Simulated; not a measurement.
## AlP: how the free axis answers a strain

AlP, P6_3mc, a = 3.888 Å, c = 6.381 Å. This isn't the usual stable structure of the compound. The program: PBE, PAW, 420 eV, Γ-centred 12×12×4 mesh on 4 atoms, Gaussian smearing 0.02 eV; no spin polarisation. Series: biaxial strain in the a-b plane, c and atoms relaxed; x is the strain in per cent. y is the change of c in per cent of 6.381 Å.

| x (%) | y (%) |
| --- | --- |
| -4.5 | 2.39 |
| -3.0 | 1.57 |
| -1.5 | ? |
| 0.0 | 0.00 |
| 1.5 | -0.71 |
| 3.0 | -1.36 |
| 4.5 | -1.99 |

Fit y = c1 x + c2 x² to the other rows, say what c1 measures, and predict the missing y.

Least squares on the rows shown. y = −0.4872 x + 0.01017 x². With no stress along c, c1 = −2C13/C33 = -0.487. At x = -1.5 the fit asked for gives 0.75 %. The run gave 0.76 %, so the fit is 0.01 % too low, within twice the rms miss on the fitted rows (0.010 %).

Time and hardware: 14 of the runs behind this (inputs of 4 atoms) took 4.2 to 41 s of wall time each (median 12 s), on one thread of Arm Neoverse V1 or Intel Xeon Platinum 8259CL (Skylake/Cascade Lake). The hosts were shared, and the program was a development build.
